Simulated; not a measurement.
# SiO2 (R32): single point with PBE

Aim: the single point of SiO2 with PBE.

Everything below comes from runs of the program. Logs are shortened: lines on timing, memory, paths and dates and some standing lists are left out, and cuts for length are marked.

### Step 1. The crystal as given

The structure is trigonal, space group R32 (No. 155). Conventional cell: a = 7.951 Å, b = 7.951 Å, c = 7.850 Å, α = 90.00°, β = 90.00°, γ = 120.00°. Around Si (site symmetry 2) lie 4 O at 1.61 to 1.62 Å. O (site symmetry 2) is surrounded by 2 Si at 1.61 Å. Around O (site symmetry 2) lie 2 Si at 1.62 Å.

The cell comes from a database or a generator and needn't be the stable form of this composition.

### Step 2. Single point, PBE

input.yaml reads:

```yaml
crystal:
  lattice:
    - [3.9755720963, 2.29529762, 2.6165425814]
    - [-3.9755720963, 2.29529762, 2.6165425814]
    - [0.0, -4.59059524, 2.6165425814]
  atoms:
    - { symbol: Si, position: [0.28432908, 0.5, 0.71567092] }
    - { symbol: Si, position: [0.5, 0.71567092, 0.28432908] }
    - { symbol: Si, position: [0.71567092, 0.28432908, 0.5] }
    - { symbol: O, position: [0.333518335, 0.666481665, 0.0] }
    - { symbol: O, position: [0.666481665, 0.0, 0.333518335] }
    - { symbol: O, position: [0.0, 0.333518335, 0.666481665] }
    - { symbol: O, position: [0.69051177, 0.5, 0.30948823] }
    - { symbol: O, position: [0.5, 0.30948823, 0.69051177] }
    - { symbol: O, position: [0.30948823, 0.69051177, 0.5] }
kpoints:
  mp_grid: { grid: [3, 3, 3] }
scf:
  occupations: { method: fermi_dirac, width: 0.03 }
hamiltonian:
  xc: pbe
  pseudopotentials: { kind: all_electron, lapw: { basis_error: 0.002 } }
output:
  forces: true
  stress: true
  eigenvalues: true
```

Potentials or basis: all-electron LAPW, scalar-relativistic.

Command:

```console
> dft run input.yaml --threads 8 --pin off --max-ram 24576MiB --backend cpu --events-out ev --progress --plain --runs-dir out
```

Standard output:

```text
Warning: RAYON_NUM_THREADS=8 ignored (pool sized by the plan → 8); use --threads N
LAPW: plane waves up to 11.606 Å⁻¹, error target 2.0e-3 eV per atom; small_component_spin mean_spin; O in spheres of 0.776 Å, 8 of its electrons in bands, Dirac shells []; Si in spheres of 0.832 Å, 12 of its electrons in bands, Dirac shells [] (how accurate: hamiltonian.pseudopotentials.lapw.basis_error, Limitations)
Engine: dft, x86_64-unknown-linux-gnu
Pseudopotentials: kind: all_electron
Pseudopotential: Si, LAPW, valence charge 12, lapw/all_electron/scalar/gaussian/Si, Koelling and Harmon's equation, gaussian nucleus
Pseudopotential: O, LAPW, valence charge 8, lapw/all_electron/scalar/gaussian/O, Koelling and Harmon's equation, gaussian nucleus
Functional definition: PBE
  parameter kappa = 0.804
  parameter beta = 0.06672455060314922
  exchange = pbe_x(kappa = kappa, mu = beta*pi^2/3)
  correlation = pbe_c(beta = beta)
Crystal: 9 atoms, lattice volume = 143.258 Å³
Basis set: ecut = 513.2115178419291 eV, 3801 PW (Γ), exchange–correlation at level 2
Bands: 51, of which v1, the nominal top of the filled ones, is band 42 counted from 1 (41 counted from 0)
Symmetry: 6 space group operations
Space group: R32 (ITA 155), of the structure as read, at distance tolerance 5.2e-5 Å
k-points: 6 of 27 (time reversal used)
Non-local potential: Si, projectors of the file, none
Non-local potential: O, projectors of the file, none
Initial density: superposition of atomic densities (chi_scale 0.1, normalization cell, long waves kept (reshape's long-wave potential 0.17 eV rms))
Initial wavefunctions: plane waves of lowest kinetic energy (no species holds an atomic orbital)
Functional: x = pbe(κ = 0.804, μ = 0.2195149727645171), c = pbe(β = 0.06672455060314922)
iter 1 solved again at ethr=2.61e-2 eV; its pass at ethr=1.00e-1 eV (dr2=2.20e1 eV) is discarded
SCF iter   1: F=—  HF=-35986.745580 eV  |F-HF|=—  |Δ(HF+E_count)|=         —  Δρ=1.27e-1  dr2=2.19e1  ethr=2.61e-2  ⟨swp⟩=2.5  Hψ=2188  notcnv=0
preconditioner: auto → Resta (q_TF=auto, 2.496 Å⁻¹)  ε∞=2.3  [insulator: Δε(μ)=8.119 eV  Ē_g=18.539 eV  σ=0.030 eV  W_gap=1.00  n_scr=32 (ndim 8)  ℏωp=21.5 eV  f_vac=0.297  D(μ)=0.00/eV (n_scr^D=0)  ε∞_Penn≈2.3]
iter 2 solved again at ethr=8.32e-4 eV; its pass at ethr=2.61e-2 eV (dr2=6.99e-1 eV) is discarded
SCF iter   2: F=—  HF=-35977.301441 eV  |F-HF|=—  |Δ(HF+E_count)|=    9.44e0  Δρ=2.83e-2  dr2=6.99e-1  ethr=8.32e-4  ⟨swp⟩=2.8  Hψ=1651  notcnv=0  defer=1
SCF iter   3: F=—  HF=-35977.073445 eV  |F-HF|=—  |Δ(HF+E_count)|=         —  Δρ=2.00e-2  dr2=5.91e-1  ethr=8.32e-4  ⟨swp⟩=2.5  Hψ=943  notcnv=0
the basis was enlarged: its passes take 5.6 MiB over the memory plan, 6 of 6 planned eigensolver slots
SCF iter   4: F=—  HF=-35977.037702 eV  |F-HF|=—  |Δ(HF+E_count)|=   3.57e-2  Δρ=3.33e-3  dr2=1.64e-2  ethr=7.03e-4  ⟨swp⟩=3.0  Hψ=980  notcnv=0
SCF iter   5: F=—  HF=-35977.043366 eV  |F-HF|=—  |Δ(HF+E_count)|=   5.66e-3  Δρ=1.22e-3  dr2=2.35e-3  ethr=1.95e-5  ⟨swp⟩=3.0  Hψ=995  notcnv=0
SCF iter   6: F=—  HF=-35977.042752 eV  |F-HF|=—  |Δ(HF+E_count)|=   6.14e-4  Δρ=2.85e-4  dr2=2.56e-4  ethr=2.79e-6  ⟨swp⟩=3.0  Hψ=981  notcnv=0
SCF iter   7: F=—  HF=-35977.042832 eV  |F-HF|=—  |Δ(HF+E_count)|=   8.02e-5  Δρ=7.78e-5  dr2=1.08e-5  ethr=3.05e-7  ⟨swp⟩=3.0  Hψ=957  notcnv=0
SCF iter   8: F=—  HF=-35977.042829 eV  |F-HF|=—  |Δ(HF+E_count)|=   3.63e-6  Δρ=1.94e-5  dr2=7.84e-7  ethr=1.28e-8  ⟨swp⟩=3.0  Hψ=966  notcnv=0
SCF iter   9: F=-35977.042829 eV  HF=-35977.042829 eV  |F-HF|=1.14e-8  |Δ(HF+E_count)|=   1.14e-7  Δρ=5.27e-6  dr2=5.22e-8  ethr=9.33e-10  ⟨swp⟩=3.0  Hψ=938  notcnv=0
SCF 1 converged in 9 iterations: F = -35977.042829 eV  dr2 = 5.22e-8
SCF converged after 9 iterations
Free energy (F): -35977.042829 eV
Harris-Foulkes:  -35977.042829 eV  (|F-HF|=1.14e-8)
Internal energy: -35977.042829 eV  (E = F + TS)
E sigma→0 (E₀):  -35977.042829 eV
Fermi energy:    3.747473 eV
--- Per-component energies (eV) ---
  E_band       = -8671.586862
  E_kinetic    = 36033.029012
  E_xc         = -3115.329992
  E_electrostatic = -68894.741849  (all electrons and nuclei)
  E_smearing   = -0.000000  (= −TS)
  E_closure    = 0.000000  (closes the sum)
  E_atoms      = -35905.991669  (free atoms, spherical and without spin; not in F)
  Σ components = -35977.042829   (vs F -35977.042829, Δ=0.00e0)
  Basis errors (estimates in eV, not in F): energy 1.1e-3 per atom: plane waves 9.9e-4 (6.4e-4 summed), levels above the bands 2.9e-122, relativity 1.3e-7, radial functions 8.9e-5, core shells 1.2e-10; eigenvalues (radial functions only) 7.7e-6; not estimated: angular momenta, meshes, grids; target (lapw.basis_error) 2.0e-3; muffin-tin radii O 0.776 Å, Si 0.832 Å
--- Forces (eV/Å), atoms counted from 1 ---
  atom   1  Si     0.08339257     0.14444017     0.00000000
  atom   2  Si     0.08339257    -0.14444017     0.00000000
  atom   3  Si    -0.16678514     0.00000000     0.00000000
  atom   4  O     -0.31004942     0.00000000     0.00000000
  atom   5  O      0.15502471     0.26851067     0.00000000
  atom   6  O      0.15502471    -0.26851067     0.00000000
  atom   7  O      0.20959917     0.36303642     0.00000000
  atom   8  O      0.20959917    -0.36303642    -0.00000000
  atom   9  O     -0.41919835     0.00000000     0.00000000
  max |Σ_I F_I| component: 1.11e-16 eV/Å
--- Stress (GPa, compression-positive) ---
        3.977696      -0.000000      -0.000000
       -0.000000       3.977696       0.000000
       -0.000000       0.000000       4.212219
  P = ⅓ Tr σ = 4.0559 GPa (40.559 kbar)
--- Band table (eV; the first three rows and the last of 6) ---
  k-point 0: bands = ["-502.5904", "-502.5904", "-502.5904", "-502.4918", "-502.4918", "-502.4918", "-131.2583", "-131.2582", "-131.2582", "-87.3337", "-87.3337", "-87.3333", "-87.3099", "-87.3088", "-87.3088", "-87.3071", "-87.3071", "-87.3065", "-18.4580", "-16.9002", "-16.9002", "-16.4708", "-16.3092", "-16.3092", "-7.3682", "-7.3682", "-4.7276", "-4.0316", "-4.0316", "-3.6426", "-2.8110", "-1.6934", "-1.6934", "-0.9222", "-0.8618", "-0.8618", "-0.8048", "0.0645", "0.0645", "0.5307", "0.5307", "0.8664", "6.5998", "10.2049", "10.2342", "10.3903", "10.3903", "11.1522", "11.1522", "11.9316", "12.0714"]
  k-point 1: bands = ["-502.5904", "-502.5904", "-502.5904", "-502.4918", "-502.4918", "-502.4918", "-131.2583", "-131.2582", "-131.2582", "-87.3337", "-87.3337", "-87.3333", "-87.3099", "-87.3088", "-87.3087", "-87.3073", "-87.3068", "-87.3066", "-18.2921", "-17.3869", "-16.6577", "-16.4299", "-16.3629", "-16.2591", "-7.7971", "-6.4626", "-4.7552", "-4.2408", "-3.9704", "-3.7869", "-2.7720", "-1.7790", "-1.5279", "-1.3206", "-0.8270", "-0.8045", "-0.7315", "-0.0363", "0.0466", "0.1409", "0.6390", "0.8021", "7.5381", "9.3805", "9.8950", "10.5921", "10.9830", "11.2908", "11.8008", "12.0072", "12.1880"]
  k-point 2: bands = ["-502.5904", "-502.5904", "-502.5904", "-502.4918", "-502.4918", "-502.4918", "-131.2583", "-131.2582", "-131.2582", "-87.3337", "-87.3337", "-87.3333", "-87.3098", "-87.3088", "-87.3087", "-87.3073", "-87.3068", "-87.3066", "-18.0888", "-17.5996", "-16.7652", "-16.4286", "-16.3165", "-16.2438", "-7.6784", "-5.9298", "-5.1418", "-4.2662", "-4.0135", "-3.8565", "-2.7705", "-1.8311", "-1.6107", "-1.3354", "-0.9154", "-0.8219", "-0.4469", "-0.1486", "-0.0680", "0.1097", "0.4166", "0.8070", "8.5076", "9.2728", "9.7731", "10.4143", "10.9853", "11.2544", "11.8438", "12.2921", "12.3880"]
  k-point 5: bands = ["-502.5904", "-502.5904", "-502.5904", "-502.4918", "-502.4918", "-502.4918", "-131.2583", "-131.2582", "-131.2582", "-87.3337", "-87.3337", "-87.3333", "-87.3098", "-87.3088", "-87.3088", "-87.3073", "-87.3068", "-87.3066", "-17.9983", "-17.4311", "-17.1197", "-16.4218", "-16.2879", "-16.2533", "-7.0994", "-6.2347", "-5.0823", "-4.4463", "-4.1044", "-3.8017", "-2.7413", "-1.8722", "-1.4999", "-1.4479", "-1.1223", "-0.5765", "-0.4794", "-0.0719", "-0.0355", "0.0639", "0.3053", "0.4405", "8.7404", "9.7441", "10.3694", "10.5274", "10.9040", "11.2394", "11.5328", "12.3099", "12.6349"]
```

Wall time 41 s (8 threads of AMD EPYC (Zen 3), shared host); peak memory 0.97 GiB.

Results:

* Free energy: -35977.0428 eV
* Pressure: 4.1 GPa
* Largest force: 0.419 eV/Å
* Band gap on the k mesh: 5.73 eV, direct

Forces on the atoms (eV/Å):
```
Si   0.083  0.144  0.000
Si   0.083 -0.144  0.000
Si  -0.167  0.000  0.000
O   -0.310  0.000  0.000
O    0.155  0.269  0.000
O    0.155 -0.269  0.000
O    0.210  0.363  0.000
O    0.210 -0.363  0.000
O   -0.419  0.000  0.000
```

Stress tensor (GPa, compression positive):
```
3.98 0.00 0.00
0.00 3.98 0.00
0.00 0.00 4.21
```
